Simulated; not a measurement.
**Structure relaxation of Bi₂Pb₂Se₅**

Method: DFT PBEsol, scalar-relativistic, plane waves, PAW. Cutoff 420 eV, Γ-centred k mesh, Gaussian smearing, no spin polarisation in the final step.

A relaxed cell is given with its space group left out.

```xyz
9
Lattice="4.2061 0.0000 0.0000 -2.1031 3.6426 0.0000 0.0000 0.0000 16.5774" Properties=species:S:1:pos:R:3 pbc="T T T"
Bi    0.0000    0.0000   11.0571
Bi    0.0000    0.0000    5.5203
Pb    0.0000    2.4284    1.8260
Pb    2.1031    1.2142   14.7514
Se    2.1031    1.2142    9.5436
Se    0.0000    2.4284   12.9435
Se    2.1031    1.2142    3.6339
Se    0.0000    0.0000    0.0000
Se    0.0000    2.4284    7.0338
```

Energies over the elements count from the elements' standard structures at the same level, with no empirical corrections.

What space group does it have?

P-3m1 (No. 164). Conventional cell: a = 4.206 Å, c = 16.577 Å. Bi has 3 Se at 2.86 Å and 3 Se at 3.08 Å; around Pb lie 6 Se at 3.03–3.04 Å; Se on Wyckoff site d (2 atoms of the primitive cell) has 3 Bi at 2.86 Å; around Se on Wyckoff site d (2 atoms of the primitive cell) lie 3 Pb at 3.03 Å and 3 Bi at 3.08 Å.

What is its formation energy per atom?

-0.445 eV/atom.

Is it a metal?

No, the gap on the 12×12×2 mesh is 0.25 eV.

The final run used a 12×12×2 mesh on its 9-atom cell and 0.02 eV smearing. No dispersion correction is applied, so the spacing between layers, chains or molecules is poorly fixed, and with it the volume and density. Spin–orbit coupling is left out.

Cost: 2 runs of about 5.4 core-minutes in all, on Arm Neoverse V2 (shared hosts).